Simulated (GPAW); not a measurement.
# AlP (F-43m) in GPAW: electron localisation function with PBEsol

Aim: the electron localisation function of AlP with PBEsol.

Program: GPAW 26.7.0. These are calculated values, not measurements. Logs are shortened: lines on timing, memory, paths and dates and some standing lists are left out, and cuts for length are marked. The log counts tension as positive stress, the text compression.

### 1 The crystal as given

Symmetry: F-43m, No. 216, cubic system. The conventional cell has a = 5.451 Å, b = 5.451 Å, c = 5.451 Å, α = 90.00°, β = 90.00°, γ = 90.00°. P (site symmetry -43m) is surrounded by 4 Al at 2.36 Å. Al (site symmetry -43m) is surrounded by 4 P at 2.36 Å.

### 2 Electron localisation function, PBEsol

run.py reads:

```python
from ase.dft.bandgap import bandgap
from ase.io import write
from ase.spacegroup import crystal
from ase.units import Bohr, GPa
from gpaw import GPAW, PW, setup_paths
from gpaw.elf import elf_from_dft_calculation

setup_paths.insert(0, '.')

# P 4c
# Al 4a
atoms = crystal(['P', 'Al'],
                basis=[[0.25, 0.25, 0.25],
                       [0.0, 0.0, 0.0]],
                spacegroup=216, setting=1,  # F-43m
                cellpar=[5.451, 5.451, 5.451, 90.0, 90.0, 90.0],
                primitive_cell=True)

calc = GPAW(mode=PW(510),
            xc='PBEsol',
            kpts={'size': (4, 4, 4), 'gamma': True},
            occupations={'name': 'fermi-dirac', 'width': 0.01},
            nbands=11,
            convergence={'density': 1e-05, 'energy': 1e-05},
            mixer={'backend': 'msr1', 'nmaxold': 20},
            random=True,
            maxiter=150,
            txt='gpaw.txt')
atoms.calc = calc
energy = atoms.get_potential_energy()
forces = atoms.get_forces()
stress = atoms.get_stress()
calc.write('gs.gpw')
write('result.traj', atoms)
print(f'Energy: {energy:.6f} eV')
print('Forces (eV/A):')
print(forces.round(4))
print('Stress (GPa):', (stress / GPa).round(3))
print('Fermi level:', round(calc.get_fermi_level(), 4), 'eV')
print(f'Gap: {bandgap(calc)[0]:.4f} eV, direct: {bandgap(calc, direct=True)[0]:.4f} eV')

# fields on the real-space grid
write('density.cube', atoms, data=calc.get_pseudo_density() * Bohr**3)
write('potential.cube', atoms, data=calc.get_electrostatic_potential())
write('elf.cube', atoms, data=elf_from_dft_calculation(calc).data)
```

Potentials or basis: PAW data sets generated in the run's folder for this functional, pw.

Started as:

```
$ gpaw-setup -f PBEsol Al P
$ OMP_NUM_THREADS=1 python run.py
```

gpaw.txt:

```text
__  _  _
 | _ |_)|_||  |
 |__||  | ||/\| - 26.7.0

Input parameters:
  mode=PW(ecut=510.0),
  convergence={'density': 1e-05, 'energy': 1e-05},
  kpts=MonkhorstPack(size=(4, 4, 4), gamma=True),
  maxiter=150,
  mixer=MSR1(name='msr1', nmaxold=20, beta=0.05, reg=0.005, gb_scale=1.0, max_A=0.75, trust_scale=1.0, soft_lim=4.0, hard_lim=6.0, weight=20.0, sigma=0.015, g_ss=None),
  nbands=11,
  occupations=Occupations(name='fermi-dirac', width=0.01),
  random=True,
  xc=XC(name='PBEsol')
Initializing wave functions with random numbers

           P

       Al

Atoms  # Å, Bohr magnetons
|   | symbol |        x |        y |        z |    initial magnetic moments |
|---|--------|----------|----------|----------|-----------------------------|
| 0 |      P | 1.362750 | 1.362750 | 1.362750 | ( 0.0000,  0.0000,  0.0000) |
| 1 |     Al | 0.000000 | 0.000000 | 0.000000 | ( 0.0000,  0.0000,  0.0000) |

Unit cell  # Å
| periodic |        x |        y |        z |  lengths |    angles |
|----------|----------|----------|----------|----------|-----------|
|      yes | 0.000000 | 2.725500 | 2.725500 | 3.854439 | 60.000000 |
|      yes | 2.725500 | 0.000000 | 2.725500 | 3.854439 | 60.000000 |
|      yes | 2.725500 | 2.725500 | 0.000000 | 3.854439 | 60.000000 |

Number of symmetries: 24
Symmetry operations  # r_c * U_cc + t_c -> r_c
|    | kind |            matrix            |
|----|------|------------------------------|
|  0 |  E   |  1, 0, 0,  0, 1, 0,  0, 0, 1 |
|  1 |  σ   |  1, 0, 0,  0, 0, 1,  0, 1, 0 |
|  2 |  σ   |  1, 0,-1,  0, 1,-1,  0, 0,-1 |
|  3 |  C3  |  1, 0,-1,  0, 0,-1,  0, 1,-1 |
|  4 |  C3  |  1,-1, 0,  0,-1, 1,  0,-1, 0 |
|  5 |  σ   |  1,-1, 0,  0,-1, 0,  0,-1, 1 |
|  6 |  σ   |  0, 1, 0,  1, 0, 0,  0, 0, 1 |
|  7 |  C3  |  0, 1, 0,  0, 0, 1,  1, 0, 0 |
|  8 |  C2  |  0, 1,-1,  1, 0,-1,  0, 0,-1 |
|  9 |  S4  |  0, 1,-1,  0, 0,-1,  1, 0,-1 |
| 10 |  C3  |  0, 0, 1,  1, 0, 0,  0, 1, 0 |
| 11 |  σ   |  0, 0, 1,  0, 1, 0,  1, 0, 0 |
| 12 |  S4  |  0, 0,-1,  1, 0,-1,  0, 1,-1 |
| 13 |  C3  |  0, 0,-1,  0, 1,-1,  1, 0,-1 |
| 14 |  S4  |  0,-1, 1,  1,-1, 0,  0,-1, 0 |
| 15 |  C2  |  0,-1, 1,  0,-1, 0,  1,-1, 0 |
| 16 |  C3  |  0,-1, 0,  1,-1, 0,  0,-1, 1 |
| 17 |  S4  |  0,-1, 0,  0,-1, 1,  1,-1, 0 |
| 18 |  S4  | -1, 1, 0, -1, 0, 1, -1, 0, 0 |
| 19 |  C3  | -1, 1, 0, -1, 0, 0, -1, 0, 1 |
| 20 |  C3  | -1, 0, 1, -1, 1, 0, -1, 0, 0 |
| 21 |  S4  | -1, 0, 1, -1, 0, 0, -1, 1, 0 |
| 22 |  σ   | -1, 0, 0, -1, 1, 0, -1, 0, 1 |
| 23 |  C2  | -1, 0, 0, -1, 0, 1, -1, 1, 0 |

BZ-sampling:
  Number of BZ points: 64
  Number of IBZ points: 8

  Monkhorst-Pack size: [4, 4, 4]
  Monkhorst-Pack shift: [0.125, 0.125, 0.125]

K-points  # in reciprocal-cell coordinates
|   |                                coordinates |     weight |
|---|--------------------------------------------|------------|
| 0 | (  0.00000000,   0.00000000,   0.00000000) | 0.01562500 |
| 1 | (  0.25000000,   0.25000000,   0.00000000) | 0.09375000 |
| 2 | (  0.25000000,   0.25000000,   0.25000000) | 0.12500000 |
| 3 | (  0.50000000,   0.25000000,  -0.25000000) | 0.09375000 |
| 4 | (  0.50000000,   0.25000000,   0.25000000) | 0.18750000 |
| 5 | (  0.50000000,   0.50000000,   0.00000000) | 0.04687500 |
| 6 | (  0.50000000,   0.50000000,   0.25000000) | 0.37500000 |
| 7 | (  0.50000000,   0.50000000,   0.50000000) | 0.06250000 |

Plane wave coefficients: 1067
Cutoff: 510.0 eV

Spin-components: 1 (collinear spins)
Bands:           11
Projectors:      10
Spin-degeneracy: 2
Datatype:        complex128

Parallelization:
  kpt:    1
  domain: 1
  band:   1

Density:
  Valence electrons: 8.0
  Components: 1
  Grid points: [21 21 21]
  Charge: 0.0  # |e|

Potential:
  Grid points: [21 21 21]

species:
  P:
    name:    Phosphorus
    Z:       15.0
    valence: 5
    core:    10
    charge:  0.0  # [|e|]
    compensation charges:
      type: gauss
      rc: 0.30  # [Å]
      lmax: 2
    cutoffs:
      filter: 1.69  # [Å]
      core: 1.81  # [Å]
    projectors
    | kind |    occ | energy [eV] | rcut [Å] |
    |------|--------|-------------|----------|
    |   3s |  2.000 |     -13.916 |    0.953 |
    |   3p |  3.000 |      -5.479 |    0.953 |
    |    s |        |      13.296 |    0.953 |
    |    p |        |      21.732 |    0.953 |
    |    d |        |       0.000 |    0.953 |

    Using partial waves for P as LCAO basis

  Al:
    name:    Aluminium
    Z:       13.0
    valence: 3
    core:    10
    charge:  0.0  # [|e|]
    compensation charges:
      type: gauss
      rc: 0.34  # [Å]
      lmax: 2
    cutoffs:
      filter: 1.91  # [Å]
      core: 2.36  # [Å]
    projectors
    | kind |    occ | energy [eV] | rcut [Å] |
    |------|--------|-------------|----------|
    |   3s |  2.000 |      -7.715 |    1.085 |
    |   3p |  1.000 |      -2.689 |    1.085 |
    |    s |        |      19.497 |    1.085 |
    |    p |        |      24.522 |    1.085 |
    |    d |        |       0.000 |    1.085 |

    Using partial waves for Al as LCAO basis

Reference energy: -15877.019470  # eV

eigensolver:
  PPCG
  Converge bands: occupied
  niter=2

density mixing:
  MSR1-Mixer
  Pratt-step length: 0.05
  Maximum mixing coefficient: 0.75
  Old densities: 20
  SVD Regularization: 0.005
  Good broyden scale: 1.0
  Trust region scale: 1.0
  Backstep threshold: 4.0
  History deletion threshold: 6.0
  Fourier metric: weight=20.0, sigma=0.015

occupation numbers:
  Fermi-Dirac:
    width: 0.0100  # eV

poisson solver:
  ecut: 4080.0  # eV

xc functional:
  name: PBEsol with 2 nearest neighbor stencil

convergence criteria:
- Maximum integral of absolute [dens]ity change: 1e-05 electrons / valence electron
- Maximum [total energy] change in last 3 cyles: 1e-05 eV / valence electron
- Maximum integral of absolute [eigenst]ate change: 4e-08 eV^2 / valence electron
maximum number of iterations: 150

SCF iterations
|iter     | |      energy | eigst |  dens |
|---------|-|-------------|-------|-------|
|iter:   1| |   21.831068 | +3.40 |       |
|iter:   2| |  -10.986403 | +1.34 | -0.66 |
|iter:   3| |  -11.235290 | -0.64 | -0.74 |
|iter:   4| |  -10.983944 | -2.21 | -0.76 |
|iter:   5| |  -10.964169 | -1.47 | -0.91 |
|iter:   6| |  -11.372142 | -1.86 | -1.14 |
|iter:   7| |  -11.220936 | -2.94 | -0.83 |
|iter:   8| |  -11.074429 | -2.80 | -0.89 |
|iter:   9| |  -11.029232 | -3.61 | -0.98 |
|iter:  10| |  -10.974240 | -3.37 | -1.03 |
|iter:  11| |  -10.955739 | -4.01 | -1.10 |
|iter:  12| |  -10.859129 | -1.99 | -1.14 |
|iter:  13| |  -10.871542 | -2.91 | -1.89 |
|iter:  14| |  -10.866309 | -4.20 | -1.59 |
|iter:  15| |  -10.860482 | -3.70 | -1.71 |
|iter:  16| |  -10.859042 | -4.16 | -2.04 |
|iter:  17| |  -10.858810 | -4.80 | -2.45 |
|iter:  18| |  -10.858798 | -5.99 | -3.08 |
|iter:  19| |  -10.858797c| -7.18 | -3.65 |
|iter:  20| |  -10.858797c| -7.59c| -4.33 |
|iter:  21| |  -10.858797c| -8.36c| -5.35c|

Converged in 21 steps
Energy contributions relative to reference atoms: (reference = -15877.019470)

Energy contributions:
  Kinetic:          15.467130
  Coulomb:         -13.471894
  Zero:             -0.020101
  External:          0.000000
  Xc:              -12.833932
  Entropy:          -0.000000
  Spinorbit:         0.000000
  ----------------------------
  Free energy:     -10.858797
  Extrapolated:    -10.858797

dipole moment: (-12.262914, -12.262914, -12.262914)  # |e|*Ang

Fermi level: 5.386
Eigenvalues  # (at kpt = [0.000, 0.000, 0.000])
| band index |      eig [eV] | occ [0-2] |
|------------|---------------|-----------|
|          0 |        -7.279 |     2.000 |
|          1 |         4.286 |     2.000 |
|          2 |         4.286 |     2.000 |
|          3 |         4.286 |     2.000 |
|          4 |         7.512 |     0.000 |
|          5 |         8.765 |     0.000 |
|          6 |         8.765 |     0.000 |
|          7 |         8.765 |     0.000 |
|          8 |        13.035 |     0.000 |
|          9 |        13.035 |     0.000 |
|         10 |        14.412 |     0.000 |

Gap: 1.398 eV
Transition (v -> c):
  (s=0, k=0, n=3, [0.00, 0.00, 0.00]) -> (s=0, k=5, n=4, [0.50, 0.50, 0.00])
Direct/indirect transitions are different
Direct gap: 3.226 eV
Transition at: (s=0, k=0, n=3, [0.00, 0.00, 0.00])

Forces  # eV/Ang
|       x |        y |        z |
|---------|----------|----------|
| 0.00000 |  0.00000 |  0.00000 |  # P    0
| 0.00000 | -0.00000 | -0.00000 |  # Al   1

Stress tensor  # eV/Ang^3
|         x |         y |         z |
|-----------|-----------|-----------|
| -0.009901 | -0.000000 | -0.000000 |
| -0.000000 | -0.009901 |  0.000000 |
| -0.000000 |  0.000000 | -0.009901 |

# Writing to gs.gpw (mode='')
```

Wall time 13 s (1 thread of Intel Xeon Platinum 8259CL at 2.50GHz (Skylake/Cascade Lake), shared host); peak memory 0.13 GiB.

What came out:

```
Free energy            : -10.8588 eV
Pressure               : 1.6 GPa
Band gap on the k mesh : 1.40 eV, indirect (least direct gap 3.23 eV)
```

Caveat: the k mesh is coarse (spacing up to 0.50 Å⁻¹), so the values aren't converged; the cutoff is short for stress and forces, so pressures can be off by a GPa or more. A k mesh can miss the band edges.
